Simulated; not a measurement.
This script for a convergence test of the k-point mesh of ZnGeAs2, space group R3m with the Python package of the program (0.2.0) holds a mistake.

Script `kconv.py`:
```python
"""Convergence of ZnGeAs2 with the k-point mesh."""

import csv
import warnings

import dft as az


def main() -> None:
    warnings.simplefilter("ignore", az.DeckWarning)

    zngeas2 = (
        az.Lattice.from_parameters(4.070078, 4.070078, 19.773548, alpha=90, beta=90, gamma=120)
        .space_group(160)
        .atom("Zn", (1 / 3, 2 / 3, 0.174729))
        .atom("Ge", (2 / 3, 1 / 3, 0.326215))
        .atom("As", (2 / 3, 1 / 3, 0.204029))
        .atom("As", (1 / 3, 2 / 3, 0.045027))
        .primitive()
    )

    calc = (
        zngeas2.calculation()
        .functional("pbesol")
        .basis(35 * az.Ry)
        .occupations("fixed")  # whole-number filling, right only where there is a gap
        .forces()  # minus the gradient of the free energy
        .stress()  # positive in compression
    )

    rows = []
    for value in [(2, 2, 2), (4, 4, 4), (6, 6, 6), (8, 8, 8)]:
        rep = calc.kpoints(mesh=value).run().report
        rows.append((value, rep["free_energy_ev"] / len(rep["lattice"]["sites"]), rep["n_iterations"], sum(rep["stress_gpa"][i][i] for i in range(3)) / 3, max(abs(f) for row in rep["forces_ev_ang"] for f in row), rep["n_kpoints"]))

    with open("kconv.csv", "w", newline="") as handle:
        writer = csv.writer(handle)
        writer.writerow(["mesh", "F/atom (eV)", "iterations", "P (GPa)", "max component (eV/A)", "k-points"])
        writer.writerows([round(v, 5) if isinstance(v, float) else v for v in row] for row in rows)

    # differences from the last row
    for row in rows[:-1]:
        shift = 1000 * (row[1] - rows[-1][1])
        print(f"{row[0]}: {shift:+.2f} meV/atom" + ("  (within 1 meV)" if abs(shift) < 1 else ""))


if __name__ == "__main__":
    main()
```

```console
$ python kconv.py
RunWarning: iter 1: σ=0 fill of 28 bands saw a band overlap (occupied 7.9885 eV > unoccupied 7.4138 eV) — on an unconverged iterate often a transient of an unconverged empty band; one that stands at [...]
RunWarning: a fill by count may have filled part of one level: at k-index 0 the highest filled band, 7.955703 eV, and the lowest empty band, 7.955703 eV, stand 1.510e-14 eV apart, within the solve's [...]
RunWarning: the bands overlap at the fill by count (28 filled at each k-point of a channel): the highest filled level, 7.955703 eV at k-index 0, stands 0.3417 eV over the lowest empty one, 7.614017 [...]
(2, 2, 2): +511.11 meV/atom
(4, 4, 4): +27.12 meV/atom
(6, 6, 6): +2.35 meV/atom
```
(Warnings from the package without file and line, shortened, repeats left out.)

The script ran to its end, but the result can't be trusted. Why?

The fault: fixed occupations, though the bands overlap at this level of theory. The change:

```diff
--- before
+++ after
@@ -25,3 +25,3 @@
         .basis(35 * az.Ry)
-        .occupations("fixed")  # whole-number filling, right only where there is a gap
+        .occupations("fermi_dirac", width=0.05)  # fractional filling near the Fermi level
         .forces()  # minus the gradient of the free energy
```

After the fix:

```console
$ python kconv.py
(2, 2, 2): +496.52 meV/atom
(4, 4, 4): +22.91 meV/atom
(6, 6, 6): +1.17 meV/atom
```

`kconv.csv`, as written:
```csv
mesh,F/atom (eV),iterations,P (GPa),max component (eV/A),k-points
"(2, 2, 2)",-4289.6787,11,1.83917,0.63255,4
"(4, 4, 4)",-4290.15231,7,-2.43344,0.36295,13
"(6, 6, 6)",-4290.17406,7,-2.70805,0.08077,32
"(8, 8, 8)",-4290.17522,7,-2.75318,0.07211,65
```

Pressure is positive in compression. The structure comes from a database of computed cells and needn't be a stable or known phase. Shifts are counted from the finest mesh, which is itself no proven limit. It ran for 41 s on 1 thread of Arm Neoverse V1 (shared host), peak memory 0.53 GiB.
